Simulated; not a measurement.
Property card for TiRh

The calculation used an electronic-structure code, DFT PBE, scalar-relativistic, plane waves, PAW.

Plane waves to 420 eV, a k mesh through Γ of 14×14×12 on the computed 2-atom cell and Gaussian smearing (0.10 eV); no spin polarisation.

The structure is relaxed at this level of theory with its symmetry kept. Whether it is the stable form of this composition wasn't checked.

It takes space group P4/mmm (No. 123, tetragonal). Conventional cell: a = 2.966 Å, b = 2.966 Å, c = 3.407 Å, α = 90.00°, β = 90.00°, γ = 90.00°. Around Ti (site symmetry 4/mmm) lie 8 Rh at 2.70 Å and 4 Ti at 2.97 Å. Rh (site symmetry 4/mmm) is surrounded by 8 Ti at 2.70 Å and 4 Rh at 2.97 Å.

```json
{
 "Volume per atom": "101.1 bohr³",
 "Formation energy from the elements' standard states (uncorrected)": "-0.739 eV/atom",
 "Kohn–Sham band gap": "none (metal)",
 "Density of states at the Fermi level": "2.78 states/eV per cell",
 "Löwdin character within 0.5 eV of the Fermi level": "Ti 3d 67 %, Rh 4d 25 %, unprojected 4 %",
 "Bader charges (e)": "Ti (1 in the cell) 1.32, Rh (1 in the cell) -1.32"
}
```

Cost: 3 timed runs behind this needed 2.7 to 28 s of wall time each, on 1 to 4 threads of Arm Neoverse V2 (where recorded). Among them: PBE single point, 28 s on one thread. Some hosts were shared with other jobs. The program was a development build.
